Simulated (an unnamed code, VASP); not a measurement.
# PbO in two plane-wave programs, part 2 of 2

Aim: how closely do two programs agree when they are given the same cell, functional and k mesh? The cell is taken from a series of runs on this material, whose earlier steps may have relaxed, scaled, displaced or heated it; both programs get it as it stands.

VASP 6.6.1 and the unnamed code.

So far. Step 2 (VASP: single point, HSE06): The run ends at a pressure of -2.88 GPa, with forces up to 0.62 eV/Å.

## Step 3: unnamed code: single point, HSE06

Level of this step: the unnamed code beside VASP: Kohn-Sham DFT, plane waves, HSE06 (unnamed code).

Unnamed-code runs on PAW files that the input asks for by source.

The same cell, functional and mesh now go to the unnamed code, which takes its cutoff from its data sets.

Contents of input.yaml:

```yaml
crystal:
  lattice:
    - [0.0, 0.0, 5.4517]
    - [5.79079, 0.0, 0.0]
    - [0.0, 5.70512, 0.0]
  atoms:
    - { symbol: Pb, position: [0.752484, 0.474081, 0.2689263714] }
    - { symbol: Pb, position: [0.752484, 0.974081, 0.7310736286] }
    - { symbol: Pb, position: [0.252484, 0.525919, 0.7310736286] }
    - { symbol: Pb, position: [0.252484, 0.025919, 0.2689263714] }
    - { symbol: O, position: [0.86705, 0.115667, 0.3794147489] }
    - { symbol: O, position: [0.86705, 0.615667, 0.6205852511] }
    - { symbol: O, position: [0.36705, 0.384333, 0.3794147489] }
    - { symbol: O, position: [0.36705, 0.884333, 0.6205852511] }
kpoints:
  mp_grid: { grid: [2, 2, 2] }
hamiltonian:
  xc: hse06
  pseudopotentials: { kind: paw, source: dft }
scf:
  occupations: { method: fixed }
  n_extra_bands: 6
  lower_state_search: "off"
  convergence: { dr2_threshold: 1.0e-09 }
output:
  eigenvalues: true
```

The run is started by

```
dft run input.yaml --threads 8 --pin off --max-ram 18432MiB --backend cpu --events-out ev --progress --plain --runs-dir out
```

Numbers of over 12 decimals in the logs are rounded to 6 here.

The log of the run:

```text
scf.n_extra_bands = 6 over 56 filled bands (N_el = 112.0): the run solves 62 bands
exact exchange: scf.exx.singularity resolves to wigner_seitz, which cuts the screened interaction at the faces of the exchange supercell's Wigner-Seitz cell, so that each pair interacts once, at the shortest of its separations (the periodic images that this leaves out come, for a point-like exchange hole, to about 0.002 eV on a filled level). The cut falls within the interaction's reach, and what an exchange supercel [...]
Engine: dft, aarch64-unknown-linux-gnu
Pseudopotentials: kind: paw
Pseudopotential: Pb, paw, valence charge 22, recommended cutoff 580 eV (normal), Pb.paw
Pseudopotential: O, paw, valence charge 6, recommended cutoff 930 eV (normal), O.paw
Functional definition: HSE06
  parameter a = 0.25
  parameter omega = 0.11/bohr
  exchange = pbe_x - a*pbe_x_sr(omega) + a*exact_x_sr(omega)
  correlation = pbe_c
davidson cushion auto → on  (no smearing: the cushion is to keep the highest requested band from converging to the state above it; pin scf.eigensolver.cushion to override)
Crystal: 8 atoms, lattice volume = 180.109 Å³
Basis set: ecut = 930 eV, 11631 PW (Γ)
Bands: 62, of which v1, the nominal top of the filled ones, is band 56 counted from 1 (55 counted from 0)
Symmetry: 4 space group operations
Space group: Pca21 (ITA 29), of the structure as read, at distance tolerance 5.6e-5 Å
k-points: 8
Non-local potential: Pb, projectors of the file, l = 0: 3, l = 1: 3, l = 2: 3, l = 3: 2
Non-local potential: O, projectors of the file, l = 0: 2, l = 1: 2, l = 2: 1
PAW form: soft (Blöchl's): semilocal exchange-correlation on the pseudo side does not see the compensation charge
PAW frozen core: Pb, regenerated for the run's functional, and the local potential with it (the file was generated under x = pbe(κ = 0.804, μ = 0.219515), c = pbe(β = 0.066725))
PAW frozen core: O, regenerated for the run's functional, and the local potential with it (the file was generated under x = pbe(κ = 0.804, μ = 0.219515), c = pbe(β = 0.066725))
PAW one-centre angular grid: Pb, 590 points (default); XC on 64 Gauss nodes
PAW one-centre angular grid: O, 110 points (default); XC on 64 Gauss nodes
Initial density: superposition of atomic densities (chi_scale 0.1, normalization cell, long waves kept (reshape's long-wave potential 0.19 eV rms))
Initial wavefunctions: pseudopotential atomic-orbital guess
Functional: x = pbe(κ = 0.804, μ = 0.219515), c = pbe(β = 0.066725), warm-up for x = pbe(κ = 0.804, μ = 0.219515) + 0.25 (exact − pbe) at short range (hse, ω = 0.207870 Å⁻¹), c = pbe(β = 0.066725); HSE06 as pw.x's `hse` composes it (authors' and Libxc's form: `xc: wpbeh`)
SCF iter   1: F=—  HF=-63441.571087 eV  |F-HF|=—  |Δ(HF+E_count)|=         —  Δρ=4.21e-2  dr2=3.58e0  ethr=1.00e-1  ⟨swp⟩=3.6  Hψ=1292  notcnv=0
preconditioner: auto → none  [insulator: Δε(μ)=2.692 eV  Ē_g=15.006 eV  n_scr=48 (ndim 8)  ℏωp=24.7 eV  f_vac=0.039]
SCF iter   2: F=—  HF=-63441.077294 eV  |F-HF|=—  |Δ(HF+E_count)|=   4.94e-1  Δρ=3.73e-2  dr2=1.62e0  ethr=3.19e-3  ⟨swp⟩=3.8  Hψ=1362  notcnv=0
SCF iter   3: F=—  HF=-63440.922968 eV  |F-HF|=—  |Δ(HF+E_count)|=   1.54e-1  Δρ=1.62e-2  dr2=6.68e-1  ethr=1.44e-3  ⟨swp⟩=3.1  Hψ=1247  notcnv=0  defer=1
SCF iter   4: F=—  HF=-63440.830648 eV  |F-HF|=—  |Δ(HF+E_count)|=   9.23e-2  Δρ=7.02e-3  dr2=1.01e-1  ethr=5.97e-4  ⟨swp⟩=2.6  Hψ=1105  notcnv=0
iter 5 solved again at ethr=5.49e-6 eV; its pass at ethr=9.01e-5 eV (dr2=6.15e-3 eV) is discarded
SCF iter   5: F=—  HF=-63440.822981 eV  |F-HF|=—  |Δ(HF+E_count)|=   7.67e-3  Δρ=1.76e-3  dr2=6.12e-3  ethr=5.49e-6  ⟨swp⟩=2.6  Hψ=2253  notcnv=0
SCF iter   6: F=-63440.823298 eV  HF=-63440.823229 eV  |F-HF|=6.91e-5  |Δ(HF+E_count)|=   2.48e-4  Δρ=3.82e-4  dr2=1.30e-4  ethr=5.47e-6  ⟨swp⟩=3.0  Hψ=1198  notcnv=0
SCF 1 stopped early in 6 iterations: F = -63440.823298 eV  dr2 = 1.30e-4
  greatest PAW one-centre occupation: 1.000 electrons in one spin orbital (limit 2), on the Pb atom at site 3 (counted from 0), in its partial waves of l = 0
Initial density: handed on by an earlier stage of this run
Initial wavefunctions: those handed on with the density
Functional: x = pbe(κ = 0.804, μ = 0.219515) + 0.25 (exact − pbe) at short range (hse, ω = 0.207870 Å⁻¹), c = pbe(β = 0.066725); HSE06 as pw.x's `hse` composes it (authors' and Libxc's form: `xc: wpbeh`)
Exchange kernel: α = 0.2500, screened, ω = 0.2079 Å⁻¹, Wigner–Seitz truncation, v(0) = 957.9525 eV·Å³, q-mesh 2×2×2, nearest image of the exchange supercell L = 10.90 Å, pair-density grid 40×40×40, without the augmentation charges, whose exchange is taken in its separable form by FFT convolution over the k-point mesh (sized by the pseudopotential files, 60×60×60 at the most), smooth part of the exact exchange by density-matrix convolution
Frozen-core exchange: fock
SCF iter   1: F=—  HF=-63450.630897 eV  |F-HF|=—  |Δ(HF+E_count)|=         —  Δρ=8.79e-3  dr2=1.64e-1  ethr=1.16e-6  ⟨swp⟩=6.2  Hψ=2500  notcnv=0
preconditioner: auto → none  [insulator: Δε(μ)=3.272 eV  Ē_g=16.702 eV  n_scr=48 (ndim 8)  ℏωp=24.7 eV  f_vac=0.141]
SCF iter   2: F=—  HF=-63450.584234 eV  |F-HF|=—  |Δ(HF+E_count)|=   4.67e-2  Δρ=2.22e-3  dr2=9.51e-3  ethr=1.16e-6  ⟨swp⟩=4.2  Hψ=2006  notcnv=0
SCF iter   3: F=—  HF=-63450.620193 eV  |F-HF|=—  |Δ(HF+E_count)|=   3.60e-2  Δρ=1.33e-3  dr2=2.47e-3  ethr=1.16e-6  ⟨swp⟩=4.0  Hψ=1632  notcnv=0
[...]
SCF iter   5: F=—  HF=-63450.620132 eV  |F-HF|=—  |Δ(HF+E_count)|=   6.51e-4  Δρ=1.93e-4  dr2=6.61e-5  ethr=5.41e-8  ⟨swp⟩=4.0  Hψ=1662  notcnv=0
SCF iter   6: F=-63450.620115 eV  HF=-63450.620116 eV  |F-HF|=4.35e-7  |Δ(HF+E_count)|=   1.65e-5  Δρ=1.74e-5  dr2=1.94e-6  ethr=5.41e-8  ⟨swp⟩=3.0  Hψ=1196  notcnv=0
SCF 2 stopped early in 6 iterations: F = -63450.620115 eV  dr2 = 1.94e-6
hybrid outer 1: dexx = +4.336e-2 eV, tail = 3.13e-5 eV
Exchange kernel: α = 0.2500, screened, ω = 0.2079 Å⁻¹, Wigner–Seitz truncation, v(0) = 957.9525 eV·Å³, q-mesh 2×2×2, nearest image of the exchange supercell L = 10.90 Å, pair-density grid 40×40×40, without the augmentation charges, whose exchange is taken in its separable form by FFT convolution over the k-point mesh (sized by the pseudopotential files, 60×60×60 at the most), smooth part of the exact exchange by density-matrix convolution
Frozen-core exchange: fock
SCF iter   1: F=—  HF=-63450.620448 eV  |F-HF|=—  |Δ(HF+E_count)|=         —  Δρ=3.78e-5  dr2=2.50e-6  ethr=1.40e-7  ⟨swp⟩=3.4  Hψ=1272  notcnv=0
preconditioner: auto → none  [insulator: Δε(μ)=3.229 eV  Ē_g=16.647 eV  n_scr=48 (ndim 8)  ℏωp=24.7 eV  f_vac=0.152]
SCF iter   2: F=—  HF=-63450.620448 eV  |F-HF|=—  |Δ(HF+E_count)|=   3.99e-7  Δρ=1.57e-5  dr2=4.34e-7  ethr=1.92e-9  ⟨swp⟩=3.4  Hψ=1465  notcnv=0
SCF iter   3: F=—  HF=-63450.620449 eV  |F-HF|=—  |Δ(HF+E_count)|=   1.29e-6  Δρ=7.61e-6  dr2=1.14e-7  ethr=2.36e-10  ⟨swp⟩=4.6  Hψ=1338  notcnv=0  defer=2
iter 4 solved again at ethr=1.02e-12 eV; its pass at ethr=9.32e-11 eV (dr2=1.14e-9 eV) is discarded
SCF iter   4: F=—  HF=-63450.620449 eV  |F-HF|=—  |Δ(HF+E_count)|=   3.04e-8  Δρ=1.34e-6  dr2=7.72e-9  ethr=4.68e-12 (applied; sched 1.02e-12)  ⟨swp⟩=3.0  Hψ=2474  notcnv=0
SCF iter   5: F=—  HF=-63450.620449 eV  |F-HF|=—  |Δ(HF+E_count)|=   6.48e-8  Δρ=2.34e-6  dr2=1.13e-8  ethr=5.77e-12 (applied; sched 1.00e-12)  ⟨swp⟩=5.6  Hψ=1477  notcnv=0
SCF iter   6: F=—  HF=-63450.620449 eV  |F-HF|=—  |Δ(HF+E_count)|=   2.92e-9  Δρ=5.90e-7  dr2=1.05e-9  ethr=5.32e-12 (applied; sched 1.00e-12)  ⟨swp⟩=3.0  Hψ=1388  notcnv=0
SCF iter   7: F=-63450.620449 eV  HF=-63450.620449 eV  |F-HF|=3.27e-10  |Δ(HF+E_count)|=   3.20e-9  Δρ=5.15e-7  dr2=4.50e-10  ethr=4.81e-12 (applied; sched 1.00e-12)  ⟨swp⟩=5.4  Hψ=1207  notcnv=0
SCF 3 converged in 7 iterations: F = -63450.620449 eV  dr2 = 4.50e-10
hybrid outer 2: dexx = +1.790e-6 eV, tail = 5.39e-9 eV, Δε = 5.79e-4 eV (about 7.20e-6 eV left of the loop's levels)
hybrid SCF converged: 2 outer / 13 inner (+6 warm-up), last move |dexx| = 1.79e-6 eV, tail = 5.39e-9 eV
Stability not checked: this state was not tested for a lower state beside it, because the functional holds exact exchange (a hybrid, or Hartree-Fock), whose exchange loop this test does not read (fock_operator; see scf.lower_state_search)
Free energy (F): -63450.620449 eV
Frozen-core exchange: fock
Harris-Foulkes:  -63450.620449 eV  (|F-HF|=3.27e-10)
Internal energy: -63450.620449 eV  (E = F + TS)
E sigma→0 (E₀):  -63450.620449 eV
Fermi energy:    7.373413 eV
--- Per-component energies (eV) ---
  E_band       = -3270.589027
  E_kinetic    = 4169.492731
  E_local      = -24934.784678  (includes V_loc(G=0)·N_el)
  E_nonlocal   = 5905.570142
  E_hartree    = 8242.985458
  E_xc         = -1047.884802
  E_vxc        = -1280.828209  (∫ρ·V_xc dr)
  E_exx        = -438.005458  (= α·E_x^exact, valence–valence)
  E_paw        = -42484.014415  (= ΣΔE_a)
  E_vpaw       = -2739.999576  (= ΣTr[D̂ρ^β])
  E_aug_tail   = -0.000009  (compensation charges beyond the density's cutoff)
  E_ewald      = -12857.012676
  E_core_change = -6.966742  (= ΣΔE_core)
  E_smearing   = -0.000000  (= −TS)
  E_closure    = 0.000000  (closes the sum)
  Σ components = -63450.620449   (vs F -63450.620449, Δ=0.00e0)
--- Band table (eV; the first three rows and the last of 8) ---
  k-point 0: bands = [... 52 lower, 5.9237, 6.0807, 6.5721, 7.3734, 10.9905, 11.2745, 11.8083, 13.0059, ... 2 higher]
  k-point 1: bands = [... 52 lower, 6.1499, 6.7330, 6.7347, 7.0393, 11.4025, 11.4246, 11.9754, 12.8986, ... 2 higher]
  k-point 2: bands = [... 52 lower, 5.9449, 5.9449, 6.7132, 6.7132, 12.3355, 12.3355, 12.4816, 12.4816, ... 2 higher]
  k-point 7: bands = [... 52 lower, 6.5059, 6.5059, 6.5059, 6.5059, 10.6027, 10.6027, 10.6027, 10.6027, ... 2 higher]
```

It took 70 s on 8 threads of Arm Neoverse V1, shared host; peak memory 11 GiB.

The column dr2 measures how far the density is from self-consistency, as an energy; F and HF (Harris–Foulkes) agree once it is small.

## Step 4: Differences

Known differences besides the potentials themselves: exact exchange at q = 0 is treated differently, which shows on coarse meshes; VASP keeps PBE cores, the unnamed code makes them for the functional; fixed occupations in the unnamed code, narrow Gaussian smearing in VASP; the data sets hold 112 valence electrons in the unnamed code (on PAW files that the input asks for by source) and 80 in VASP; the cutoff is 930 eV in the unnamed code and 520 eV in VASP; VASP takes a coarser grid for exact exchange (PRECFOCK = Fast). Total energies have different zeros and are not compared.

Both answers:

| quantity | unnamed code | VASP | difference |
| --- | --- | --- | --- |
| gap on the k mesh (eV) | 3.229 | 3.223 | +0.006 |

A gap on the mesh is an upper bound, since the band edges may lie between its points; neither run holds spin-orbit coupling, which can move the band edges of a compound of Pb.

## Step 5: What came out

```
difference in gap on the k mesh (single point, HSE06) : 0.0064 eV
```

What this shows: The difference in gap on the k mesh is 0.0064 eV (single point, HSE06), within the 0.08 eV picked in this series as the mark of a large difference. The data sets hold unlike numbers of valence electrons (112 in the unnamed code and 80 in VASP), so part of the differences may come from the potentials. How closely two codes agree says nothing of how well the functional describes the real material.

[Lines on the potential files, build, host, timing and source positions are cut from VASP's logs without a mark.]

[Logs are printed without paths, hosts, clocks, repeated set-up lines and the standing remarks that a program may print on its own settings, such as how far it seeks lower states.]

[Hosts, paths, dates, database ids (printed as entryN), source tags and the programs' standing remarks are cut or masked in the printed files.]

[VASP runs that did not converge can be left out without a line of their own.]
